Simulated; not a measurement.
# GeSe: the cell at several levels of theory

Cell and atoms of the known phase of GeSe (Pnma) with 8 atoms a cell are relaxed in turn with PBE-D3(BJ), r2SCAN+rVV10 and PBE-D4.

Program: an electronic-structure code. PAW datasets, plane waves, zero pressure. No spin polarisation and no zero-point or thermal motion.

**Experimental background.**

From “Liquid-Phase Exfoliated GeSe Nanoflakes for Photoelectrochemical-Type Photodetectors and Photoelectrochemical Water Splitting”, 2020, pmc:8011798, for a bulk crystal of GeSe: lattice constant a 10.82 Å; lattice constant c 4.403 Å.

How close the calculation comes is told below.

## (1) Starting point

The symmetry is Pnma (No. 62, orthorhombic); conventional cell a = 10.790 Å, b = 3.820 Å, c = 4.380 Å, 22.57 Å³ an atom. Near Ge stand 3 Se at 2.54–2.58 Å; near Se stand 3 Ge at 2.54–2.58 Å.

As a file:

```cif
data_structure
_symmetry_space_group_name_H-M 'P 1'
_symmetry_Int_Tables_number 1
_cell_length_a 10.7900
_cell_length_b 3.8200
_cell_length_c 4.3800
_cell_angle_alpha 90.000
_cell_angle_beta 90.000
_cell_angle_gamma 90.000
_cell_volume 180.53
loop_
_atom_site_label
_atom_site_type_symbol
_atom_site_fract_x
_atom_site_fract_y
_atom_site_fract_z
_atom_site_occupancy
Ge1 Ge 0.12100 0.75000 0.89400 1
Ge2 Ge 0.62100 0.75000 0.60600 1
Ge3 Ge 0.37900 0.25000 0.39400 1
Ge4 Ge 0.87900 0.25000 0.10600 1
Se1 Se 0.85200 0.75000 0.49700 1
Se2 Se 0.35200 0.75000 0.00300 1
Se3 Se 0.64800 0.25000 0.99700 1
Se4 Se 0.14800 0.25000 0.50300 1
```

## (2) PBE-D3(BJ): cell and atoms

input.yaml reads:

```yaml
crystal:
  lattice:
    - [10.79, 0.0, 0.0]
    - [0.0, 3.82, 0.0]
    - [0.0, 0.0, 4.38]
  atoms:
    - { symbol: Ge, position: [0.121, 0.75, 0.894] }
    - { symbol: Ge, position: [0.621, 0.75, 0.606] }
    - { symbol: Ge, position: [0.379, 0.25, 0.394] }
    - { symbol: Ge, position: [0.879, 0.25, 0.106] }
    - { symbol: Se, position: [0.852, 0.75, 0.497] }
    - { symbol: Se, position: [0.352, 0.75, 0.003] }
    - { symbol: Se, position: [0.648, 0.25, 0.997] }
    - { symbol: Se, position: [0.148, 0.25, 0.503] }
kpoints:
  mp_grid: { grid: [2, 6, 6] }
hamiltonian:
  xc: pbe
  dispersion: d3bj
scf:
  occupations: { method: fermi_dirac, width: 0.02 }
relax:
  f_tol: 0.005
  cell: {}
```

Launch:

```console
> dft run input.yaml --threads 4 --pin off --max-ram 7372MiB --backend cpu --events-out ev --progress --plain --runs-dir out
```

Standard output:

```text
Warning: RAYON_NUM_THREADS=4 ignored (pool sized by the plan → 4); use --threads N
Engine: dft, aarch64-unknown-linux-gnu
Pseudopotentials: kind: paw
Pseudopotential: Ge, paw, valence charge 14, recommended cutoff 420 eV (normal), Ge.paw
Pseudopotential: Se, paw, valence charge 16, recommended cutoff 420 eV (normal), Se.paw
Functional definition: PBE
  parameter kappa = 0.804
  parameter beta = 0.06672455060314922
  exchange = pbe_x(kappa = kappa, mu = beta*pi^2/3)
  correlation = pbe_c(beta = beta)
Crystal: 8 atoms, lattice volume = 180.534 Å³
Basis set: ecut = 420 eV, 3547 PW (Γ), exchange–correlation on 150×54×60 points (8 copies of the dense FFT grid, shifted against one another)
Bands: 72, of which v1, the nominal top of the filled ones, is band 60 counted from 1 (59 counted from 0)
Symmetry: 8 space group operations
Space group: Pnma (ITA 62), of the structure as read, at distance tolerance 5.7e-5 Å
k-points: 32 of 72
Non-local potential: Ge, projectors of the file, l = 0: 2, l = 1: 2, l = 2: 3, l = 3: 1
Non-local potential: Se, projectors of the file, l = 0: 2, l = 1: 2, l = 2: 3, l = 3: 1
PAW form: soft (Blöchl's): semilocal exchange-correlation on the pseudo side does not see the compensation charge
PAW one-centre angular grid: Ge, 590 points (default); XC on 64 Gauss nodes
PAW one-centre angular grid: Se, 590 points (default); XC on 64 Gauss nodes
Initial density: superposition of atomic densities (neutral atoms: chi_scale 0, normalization atom), corrected by the library's trained network
Initial wavefunctions: pseudopotential atomic-orbital guess
Functional: x = pbe(κ = 0.804, μ = 0.2195149727645171), c = pbe(β = 0.06672455060314922)
SCF iter   1: F=—  HF=-39060.787616 eV  |F-HF|=—  |Δ(HF+E_count)|=         —  Δρ=1.33e-3  dr2=3.78e-3  ethr=1.77e-3  ⟨swp⟩=6.2  Hψ=7975  notcnv=0
preconditioner: auto → Resta (q_TF=auto, 2.549 Å⁻¹)  ε∞=2.7  [insulator: Δε(μ)=0.636 eV  Ē_g=18.715 eV  σ=0.020 eV  W_gap=1.00  n_scr=56 (ndim 8)  ℏωp=24.7 eV  f_vac=0.000  D(μ)=0.00/eV (n_scr^D=0)  ε∞_Penn≈2.7]
SCF iter   2: F=—  HF=-39060.785992 eV  |F-HF|=—  |Δ(HF+E_count)|=   1.62e-3  Δρ=7.00e-4  dr2=8.50e-4  ethr=3.15e-6  ⟨swp⟩=2.0  Hψ=4732  notcnv=0  defer=161
SCF iter   3: F=—  HF=-39060.786462 eV  |F-HF|=—  |Δ(HF+E_count)|=   4.70e-4  Δρ=2.00e-4  dr2=5.99e-5  ethr=7.09e-7  ⟨swp⟩=2.0  Hψ=4043  notcnv=0  defer=161
SCF iter   4: F=—  HF=-39060.786441 eV  |F-HF|=—  |Δ(HF+E_count)|=   2.09e-5  Δρ=8.13e-5  dr2=1.05e-5  ethr=5.00e-8  ⟨swp⟩=2.0  Hψ=4043  notcnv=0  defer=161
SCF iter   5: F=—  HF=-39060.786450 eV  |F-HF|=—  |Δ(HF+E_count)|=   9.30e-6  Δρ=1.62e-5  dr2=4.92e-7  ethr=8.78e-9  ⟨swp⟩=2.0  Hψ=4043  notcnv=0  defer=161
SCF iter   6: F=-39060.786451 eV  HF=-39060.786451 eV  |F-HF|=4.37e-8  |Δ(HF+E_count)|=   2.79e-7  Δρ=5.84e-6  dr2=4.78e-8  ethr=8.33e-11  ⟨swp⟩=4.0  Hψ=8192  notcnv=0
WARN: dispersion: an atom stands within reach of a switch of its C6 between two reference coordination numbers of its element: through that C6 alone, e_disp changes by 0.025 eV or more while the distances to its neighbours run over a stretch of 0.05 Å that contains this geometry (sites counted from 0 in the run's list of atoms or, in a supercell that it derives, in that cell's: here a list of 8) — site 0 (Ge): coordination number 3.429 (about 3.21 to 3.65 with every neighbour 0.05 Å farther or nearer), switch near 3.408 between the references 3.897 (weight 0.54) and 2.919 (weight 0.46), e_disp changing by some 0.03 eV; site 1 (Ge): coordination number 3.429 (about 3.21 to 3.65 with every neighbour 0.05 Å farther or nearer), switch near 3.408 between the references 3.897 (weight 0.54) and 2.919 (weight 0.46), e_disp changing by some 0.03 eV; site 2 (Ge): coordination number 3.429 (about 3.21 to 3.65 with every neighbour 0.05 Å farther or nearer), switch near 3.408 between the references 3.897 (weight 0.54) and 2.919 (weight 0.46), e_disp changing by some 0.03 eV; site 3 (Ge): coordination number 3.429 (about 3.21 to 3.65 with every neighbour 0.05 Å farther or nearer), switch near 3.408 between the references 3.897 (weight 0.54) and 2.919 (weight 0.46), e_disp changing by some 0.03 eV; some 0.14 eV in sum. This is how the published method behaves, and the energy and the forces stay consistent. Where you compare this geometry's total energy with another's, compare their components.e_disp too, and, where the geometries are yours to choose, keep both on one side of the switch, which a site's coordination number tells: a relaxation that ends in reach of it can search the other side under relax.adjacent_minimum: search, except where no move that the cell, the constraints and the symmetry allow carries the atom there
SCF 1 converged in 6 iterations: F = -39060.786451 eV  dr2 = 4.78e-8
relax step   1: F+E_penalty+E_count = -39060.78645055 eV  Δ(F+E_penalty+E_count) = +0.000e0 eV  max|allowed force component| = 2.254e-1 eV/Å  Δτ_max = 0.0000 Å  P = +3.316 GPa  Ω = 180.534 Å³  (6 SCF iters, dr2 threshold 1.00e-7 eV, accepted)
Crystal: 8 atoms, lattice volume = 204.989 Å³
Basis set: ecut = 420 eV, 4031 PW (Γ), exchange–correlation on 150×54×60 points (8 copies of the dense FFT grid, shifted against one another)
Initial density: handed on by an earlier stage of this run
Initial wavefunctions: those handed on with the density
iter 1 solved again at ethr=1.73e-4 eV; its pass at ethr=3.10e-3 eV (dr2=2.08e-1 eV) is discarded
SCF iter   1: F=—  HF=-39060.737090 eV  |F-HF|=—  |Δ(HF+E_count)|=         —  Δρ=8.43e-3  dr2=2.06e-1  ethr=1.73e-4  ⟨swp⟩=2.2  Hψ=12019  notcnv=0
preconditioner: auto → Resta (q_TF=auto, 2.495 Å⁻¹)  ε∞=4.3  [insulator: Δε(μ)=1.159 eV  Ē_g=8.966 eV  σ=0.020 eV  W_gap=1.00  n_scr=56 (ndim 8)  ℏωp=16.4 eV  f_vac=0.018  D(μ)=0.00/eV (n_scr^D=0)  ε∞_Penn≈4.3]
SCF iter   2: F=—  HF=-39060.694360 eV  |F-HF|=—  |Δ(HF+E_count)|=   4.27e-2  Δρ=3.83e-3  dr2=3.47e-2  ethr=1.72e-4  ⟨swp⟩=3.0  Hψ=3250  notcnv=0
SCF iter   3: F=—  HF=-39060.689717 eV  |F-HF|=—  |Δ(HF+E_count)|=   4.64e-3  Δρ=9.90e-4  dr2=2.36e-3  ethr=2.90e-5  ⟨swp⟩=3.9  Hψ=4947  notcnv=0
SCF iter   4: F=—  HF=-39060.689910 eV  |F-HF|=—  |Δ(HF+E_count)|=   1.93e-4  Δρ=4.10e-4  dr2=5.07e-4  ethr=1.97e-6  ⟨swp⟩=2.0  Hψ=4602  notcnv=0
SCF iter   5: F=—  HF=-39060.689974 eV  |F-HF|=—  |Δ(HF+E_count)|=   6.46e-5  Δρ=1.10e-4  dr2=3.75e-5  ethr=4.23e-7  ⟨swp⟩=2.0  Hψ=4023  notcnv=0
SCF iter   6: F=—  HF=-39060.689996 eV  |F-HF|=—  |Δ(HF+E_count)|=   2.14e-5  Δρ=5.04e-5  dr2=4.03e-6  ethr=3.13e-8  ⟨swp⟩=2.0  Hψ=4224  notcnv=0
SCF iter   7: F=-39060.689997 eV  HF=-39060.689997 eV  |F-HF|=6.04e-8  |Δ(HF+E_count)|=   8.44e-7  Δρ=1.76e-5  dr2=6.26e-7  ethr=6.67e-10  ⟨swp⟩=5.0  Hψ=8895  notcnv=0
SCF 2 converged in 7 iterations: F = -39060.689997 eV  dr2 = 6.26e-7
relax step   2: F+E_penalty+E_count = -39060.68999671 eV  Δ(F+E_penalty+E_count) = +9.645e-2 eV  max|allowed force component| = 1.428e-1 eV/Å  Δτ_max = 0.1110 Å  P = -2.496 GPa  Ω = 204.989 Å³  energy of the carried Pulay correction = -2.869e-3 eV  (7 SCF iters, dr2 threshold 8.00e-7 eV, rejected (line search))
Crystal: 8 atoms, lattice volume = 191.835 Å³
Basis set: ecut = 420 eV, 3747 PW (Γ), exchange–correlation on 150×54×60 points (8 copies of the dense FFT grid, shifted against one another)
iter 1 solved again at ethr=3.79e-5 eV; its pass at ethr=3.10e-3 eV (dr2=4.55e-2 eV) is discarded
SCF iter   1: F=—  HF=-39060.876602 eV  |F-HF|=—  |Δ(HF+E_count)|=         —  Δρ=4.36e-3  dr2=4.59e-2  ethr=3.79e-5  ⟨swp⟩=3.0  Hψ=9917  notcnv=0
preconditioner: auto → Resta (q_TF=auto, 2.523 Å⁻¹)  ε∞=4.5  [insulator: Δε(μ)=0.826 eV  Ē_g=9.110 eV  σ=0.020 eV  W_gap=1.00  n_scr=56 (ndim 8)  ℏωp=17.0 eV  f_vac=0.002  D(μ)=0.00/eV (n_scr^D=0)  ε∞_Penn≈4.5]
SCF iter   2: F=—  HF=-39060.867009 eV  |F-HF|=—  |Δ(HF+E_count)|=   9.59e-3  Δρ=1.99e-3  dr2=7.49e-3  ethr=3.79e-5  ⟨swp⟩=3.0  Hψ=3142  notcnv=0
SCF iter   3: F=—  HF=-39060.865700 eV  |F-HF|=—  |Δ(HF+E_count)|=   1.31e-3  Δρ=5.54e-4  dr2=5.96e-4  ethr=6.24e-6  ⟨swp⟩=2.1  Hψ=4611  notcnv=0
SCF iter   4: F=—  HF=-39060.865544 eV  |F-HF|=—  |Δ(HF+E_count)|=   1.56e-4  Δρ=2.67e-4  dr2=1.47e-4  ethr=4.96e-7  ⟨swp⟩=2.0  Hψ=4224  notcnv=0
SCF iter   5: F=—  HF=-39060.865570 eV  |F-HF|=—  |Δ(HF+E_count)|=   2.51e-5  Δρ=4.80e-5  dr2=5.64e-6  ethr=1.22e-7  ⟨swp⟩=2.2  Hψ=4157  notcnv=0
SCF iter   6: F=—  HF=-39060.865506 eV  |F-HF|=—  |Δ(HF+E_count)|=   6.36e-5  Δρ=2.76e-5  dr2=9.88e-7  ethr=4.70e-9  ⟨swp⟩=2.0  Hψ=4224  notcnv=0
SCF iter   7: F=—  HF=-39060.865505 eV  |F-HF|=—  |Δ(HF+E_count)|=   1.24e-6  Δρ=8.65e-6  dr2=1.21e-7  ethr=8.24e-10  ⟨swp⟩=2.0  Hψ=4185  notcnv=0
SCF iter   8: F=—  HF=-39060.865505 eV  |F-HF|=—  |Δ(HF+E_count)|=   4.51e-8  Δρ=2.34e-6  dr2=8.25e-9  ethr=1.01e-10  ⟨swp⟩=2.0  Hψ=4224  notcnv=0
SCF iter   9: F=—  HF=-39060.865505 eV  |F-HF|=—  |Δ(HF+E_count)|=  4.00e-10  Δρ=6.45e-7  dr2=7.00e-10  ethr=6.88e-12  ⟨swp⟩=2.0  Hψ=4224  notcnv=0
SCF iter  10: F=-39060.865505 eV  HF=-39060.865505 eV  |F-HF|=4.37e-11  |Δ(HF+E_count)|=  1.38e-10  Δρ=1.25e-7  dr2=3.25e-11  ethr=1.00e-12  ⟨swp⟩=5.0  Hψ=9586  notcnv=0
SCF 3 converged in 10 iterations: F = -39060.865505 eV  dr2 = 3.25e-11
relax step   3: F+E_penalty+E_count = -39060.86550480 eV  Δ(F+E_penalty+E_count) = -7.905e-2 eV  max|allowed force component| = 1.080e-1 eV/Å  Δτ_max = 0.0560 Å  P = -0.463 GPa  Ω = 191.835 Å³  energy of the carried Pulay correction = -1.372e-3 eV  (10 SCF iters, accepted)
[... 10 lines left out ...]
relax step   4: F+E_penalty+E_count = -39060.87409049 eV  Δ(F+E_penalty+E_count) = -8.586e-3 eV  max|allowed force component| = 6.546e-2 eV/Å  Δτ_max = 0.0262 Å  P = -0.848 GPa  Ω = 190.887 Å³  energy of the carried Pulay correction = -1.261e-3 eV  (5 SCF iters, dr2 threshold 8.00e-7 eV, accepted)
[... 12 lines left out ...]
relax step   5: F+E_penalty+E_count = -39060.88013274 eV  Δ(F+E_penalty+E_count) = -6.042e-3 eV  max|allowed force component| = 3.570e-2 eV/Å  Δτ_max = 0.0253 Å  P = -0.087 GPa  Ω = 188.940 Å³  energy of the carried Pulay correction = -1.029e-3 eV  (6 SCF iters, dr2 threshold 8.00e-7 eV, accepted)
[... 12 lines left out ...]
relax step   6: F+E_penalty+E_count = -39060.88200855 eV  Δ(F+E_penalty+E_count) = -1.876e-3 eV  max|allowed force component| = 1.548e-2 eV/Å  Δτ_max = 0.0342 Å  P = -0.003 GPa  Ω = 188.669 Å³  energy of the carried Pulay correction = -9.965e-4 eV  (7 SCF iters, dr2 threshold 7.97e-8 eV, accepted)
[... 11 lines left out ...]
relax step   7: F+E_penalty+E_count = -39060.88237790 eV  Δ(F+E_penalty+E_count) = -3.693e-4 eV  max|allowed force component| = 8.559e-3 eV/Å  Δτ_max = 0.0104 Å  P = +0.052 GPa  Ω = 188.588 Å³  energy of the carried Pulay correction = -9.868e-4 eV  (6 SCF iters, dr2 threshold 1.50e-8 eV, accepted)
[... 11 lines left out ...]
relax step   8: F+E_penalty+E_count = -39060.88244147 eV  Δ(F+E_penalty+E_count) = -6.357e-5 eV  max|allowed force component| = 2.234e-3 eV/Å  Δτ_max = 0.0036 Å  P = -0.009 GPa  Ω = 188.691 Å³  energy of the carried Pulay correction = -9.991e-4 eV  (6 SCF iters, dr2 threshold 1.15e-8 eV, accepted)
Initial wavefunctions: pseudopotential atomic-orbital guess (no wavefunctions were taken with the density)
iter 1 solved again at ethr=1.38e-7 eV; its pass at ethr=3.10e-3 eV (dr2=1.66e-4 eV) is discarded
SCF iter   1: F=—  HF=-39060.853159 eV  |F-HF|=—  |Δ(HF+E_count)|=         —  Δρ=1.11e-3  dr2=5.83e-5  ethr=1.38e-7  ⟨swp⟩=3.1  Hψ=14407  notcnv=0
preconditioner: auto → Resta (q_TF=auto, 2.530 Å⁻¹)  ε∞=4.5  [insulator: Δε(μ)=0.718 eV  Ē_g=9.141 eV  σ=0.020 eV  W_gap=1.00  n_scr=56 (ndim 8)  ℏωp=17.1 eV  f_vac=0.001  D(μ)=0.00/eV (n_scr^D=0)  ε∞_Penn≈4.5]
SCF iter   2: F=—  HF=-39060.875841 eV  |F-HF|=—  |Δ(HF+E_count)|=   2.27e-2  Δρ=5.61e-4  dr2=1.31e-5  ethr=4.86e-8  ⟨swp⟩=2.0  Hψ=2944  notcnv=0
SCF iter   3: F=—  HF=-39060.883294 eV  |F-HF|=—  |Δ(HF+E_count)|=   7.45e-3  Δρ=7.49e-5  dr2=6.79e-7  ethr=1.09e-8  ⟨swp⟩=2.0  Hψ=2944  notcnv=0
SCF iter   4: F=—  HF=-39060.883421 eV  |F-HF|=—  |Δ(HF+E_count)|=   1.27e-4  Δρ=1.30e-5  dr2=8.69e-8  ethr=5.66e-10  ⟨swp⟩=2.0  Hψ=4224  notcnv=0
SCF iter   5: F=—  HF=-39060.883424 eV  |F-HF|=—  |Δ(HF+E_count)|=   3.14e-6  Δρ=4.14e-6  dr2=2.57e-8  ethr=7.24e-11  ⟨swp⟩=2.0  Hψ=4224  notcnv=0
SCF iter   6: F=—  HF=-39060.883425 eV  |F-HF|=—  |Δ(HF+E_count)|=   2.24e-7  Δρ=1.35e-6  dr2=4.72e-9  ethr=2.14e-11  ⟨swp⟩=2.0  Hψ=2944  notcnv=0
SCF iter   7: F=—  HF=-39060.883425 eV  |F-HF|=—  |Δ(HF+E_count)|=   4.70e-9  Δρ=6.12e-7  dr2=1.15e-9  ethr=3.93e-12  ⟨swp⟩=2.0  Hψ=3583  notcnv=0
SCF iter   8: F=-39060.883425 eV  HF=-39060.883425 eV  |F-HF|=7.28e-12  |Δ(HF+E_count)|=  7.42e-10  Δρ=5.78e-8  dr2=5.66e-12  ethr=1.00e-12  ⟨swp⟩=2.6  Hψ=7517  notcnv=0
WARN: dispersion: an atom stands within reach of a switch of its C6 between two reference coordination numbers of its element: through that C6 alone, e_disp changes by 0.025 eV or more while the distances to its neighbours run over a stretch of 0.05 Å that contains this geometry (sites counted from 0 in the run's list of atoms or, in a supercell that it derives, in that cell's: here a list of 8) — site 0 (Ge): coordination number 3.226 (about 3.02 to 3.43 with every neighbour 0.05 Å farther or nearer), switch near 3.408 between the references 2.919 (weight 0.80) and 3.897 (weight 0.19), e_disp changing by some 0.03 eV; site 1 (Ge): coordination number 3.226 (about 3.02 to 3.43 with every neighbour 0.05 Å farther or nearer), switch near 3.408 between the references 2.919 (weight 0.80) and 3.897 (weight 0.19), e_disp changing by some 0.03 eV; site 2 (Ge): coordination number 3.226 (about 3.02 to 3.43 with every neighbour 0.05 Å farther or nearer), switch near 3.408 between the references 2.919 (weight 0.80) and 3.897 (weight 0.19), e_disp changing by some 0.03 eV; site 3 (Ge): coordination number 3.226 (about 3.02 to 3.43 with every neighbour 0.05 Å farther or nearer), switch near 3.408 between the references 2.919 (weight 0.80) and 3.897 (weight 0.19), e_disp changing by some 0.03 eV; some 0.12 eV in sum. This is how the published method behaves, and the energy and the forces stay consistent. Where you compare this geometry's total energy with another's, compare their components.e_disp too, and, where the geometries are yours to choose, keep both on one side of the switch, which a site's coordination number tells: a relaxation that ends in reach of it can search the other side under relax.adjacent_minimum: search, except where no move that the cell, the constraints and the symmetry allow carries the atom there
SCF 9 converged in 8 iterations: F = -39060.883425 eV  dr2 = 5.66e-12
relax step   9: F+E_penalty+E_count = -39060.88342456 eV  Δ(F+E_penalty+E_count) = -9.831e-4 eV  max|allowed force component| = 2.295e-3 eV/Å  Δτ_max = 0.0000 Å  P = -0.009 GPa  Ω = 188.691 Å³  stress off target by 2.52e-2 GPa  SCF on the basis re-selected at this cell (its energy is not comparable with the rows above)  (8 SCF iters)
basis re-selected at this cell: Δ(F+E_penalty+E_count) = -9.831e-4 eV, ΔP = +0.000 GPa vs the last step (what re-selecting the basis moved, of the pressure what is left beyond the Pulay correction that the steps carried, after the strain that the cell walked since its last selection, with what the two solves' SCF thresholds leave and, on support functions, any second-order correction that the steps lacked; it is no measure of the basis error at this ecutwfc). This SCF's stress stands 2.52e-2 GPa from its target on what of the cell is left free (relax.cell.stress_tol is 5.00e-2 GPa) and its largest allowed force component is 2.29e-3 eV/Å (relax.f_tol is 5.00e-3 eV/Å): within both
dispersion: the relaxed geometry stands within reach of a switch of an atom's C6, across which e_disp changes (each atom's share, over what another start of this relaxation can change, counted as every distance, since the cell relaxes too: site 0 (Ge), some 0.03 eV, crossed with nearer neighbours; site 1 (Ge), some 0.03 eV, crossed with nearer neighbours; site 2 (Ge), some 0.03 eV, crossed with nearer neighbours; site 3 (Ge), some 0.03 eV, crossed with nearer neighbours; some 0.12 eV in sum): a start on the other side of the switch can end at another minimum, lower or higher, and the walk did not compare the two: the search finds no start: the shortest move that carries the atoms past their switches is longer than one may be, or their switch too gentle for it, or the run's symmetry leaves no such move, or it raises the dispersion energy and nothing straight past it gives that back (hamiltonian.dispersion, Limitations)
SCF converged after 8 iterations
Free energy (F): -39060.883425 eV
Harris-Foulkes:  -39060.883425 eV  (|F-HF|=7.28e-12)
Internal energy: -39060.883425 eV  (E = F + TS)
E sigma→0 (E₀):  -39060.883425 eV
Fermi energy:    8.638593 eV
--- Per-component energies (eV) ---
  E_band       = -2117.521543
  E_kinetic    = 910.046659
  E_local      = -18978.829581  (includes V_loc(G=0)·N_el)
  E_nonlocal   = -725.928909
  E_hartree    = 8832.580628
  E_xc         = -717.394493
  E_vxc        = -647.904415  (∫ρ·V_xc dr)
  E_paw        = -15705.194263  (= ΣΔE_a)
  E_vpaw       = -340.065383  (= ΣTr[D̂ρ^β])
  E_aug_tail   = -0.001242  (compensation charges beyond the density's cutoff)
  E_ewald      = -12673.301445
  E_disp       = -2.860778  (pairwise vdW)
  E_smearing   = -0.000000  (= −TS)
  E_closure    = 0.000000  (closes the sum)
  Σ components = -39060.883425   (vs F -39060.883425, Δ=0.00e0)
--- Forces (eV/Å), atoms counted from 1 ---
  atom   1  Ge    -0.00120160    -0.00000000    -0.00194658
  atom   2  Ge    -0.00120160     0.00000000     0.00194658
  atom   3  Ge     0.00120160    -0.00000000    -0.00194658
  atom   4  Ge     0.00120160     0.00000000     0.00194658
  atom   5  Se     0.00083237    -0.00000000    -0.00229482
  atom   6  Se     0.00083237     0.00000000     0.00229482
  atom   7  Se    -0.00083237    -0.00000000    -0.00229482
  atom   8  Se    -0.00083237     0.00000000     0.00229482
  max |Σ_I F_I| component: 4.34e-19 eV/Å
--- Stress (GPa, compression-positive) ---
        0.009530       0.000000       0.000000
        0.000000      -0.010791      -0.000000
        0.000000      -0.000000      -0.025168
  P = ⅓ Tr σ = -0.0088 GPa (-0.088 kbar)
--- Relaxed structure (8 steps of the walk, 7 accepted, 1 SCFs on fresh bases) ---
  F+E_penalty+E_count = -39060.88342456 eV   max|allowed force component| = 2.295e-3 eV/Å   (the final SCF, on the basis selected at the relaxed cell)
  cell:  # Å, volume = 188.6908 Å³
    - [11.003114242703779, 2.941399834057866e-33, -2.2061085341875585e-33]
    - [1.3016890443616625e-33, 3.8828187102147207, -1.4134213429099623e-85]
    - [-8.955287654996762e-34, -1.6206244717135172e-85, 4.4165994187208755]
  atoms:
    - { symbol: Ge, position: [0.12449774498417092, 0.7499999999999999, 0.8882318258636963] }
    - { symbol: Ge, position: [0.6244977449841708, 0.7499999999999999, 0.6117681741363037] }
    - { symbol: Ge, position: [0.3755022550158291, 0.24999999999999997, 0.3882318258636964] }
    - { symbol: Ge, position: [0.8755022550158289, 0.24999999999999997, 0.11176817413630363] }
    - { symbol: Se, position: [0.8546979275505612, 0.7499999999999999, 0.5007117929516751] }
    - { symbol: Se, position: [0.35469792755056145, 0.7499999999999999, -0.0007117929516750242] }
    - { symbol: Se, position: [0.6453020724494383, 0.24999999999999997, 1.0007117929516751] }
    - { symbol: Se, position: [0.1453020724494385, 0.24999999999999997, 0.49928820704832494] }
```

Run time: 62 s. Hardware: 4 threads of Arm Neoverse V1, shared host; peak memory 0.82 GiB.

Ionic steps:

```
step  energy change (meV/atom)  largest force (eV/Å)  pressure (GPa)  volume (Å³/atom)
   1                       0.0                0.2254            3.32            22.567
  2*                      12.1                0.1428           -2.50            25.624
   3                      -9.9                0.1080           -0.46            23.979
   4                     -11.0                0.0655           -0.85            23.861
   5                     -11.7                0.0357           -0.09            23.618
   6                     -11.9                0.0155            0.00            23.584
   7                     -12.0                0.0086            0.05            23.574
   8                     -12.0                0.0022           -0.01            23.586
   9                     -12.1                0.0023           -0.01            23.586
```

A star marks a trial step that the optimiser took back.

Step 9 solves the same cell on a plane-wave basis chosen anew, so the energy can jump there without a move.

The table lists every geometry solved, with passes on a fresh basis, whose energies don't compare exactly with the rows above.

|  | before | after | change |
| --- | --- | --- | --- |
| a (Å) | 10.790 | 11.003 | +1.98 % |
| b (Å) | 3.820 | 3.883 | +1.64 % |
| c (Å) | 4.380 | 4.417 | +0.84 % |
| volume (Å³/atom) | 22.567 | 23.586 | +4.52 % |
| shortest distance (Å) | 2.538 | 2.580 | +1.66 % |
| space group | Pnma | Pnma | same |

[end of part 1 of 3]
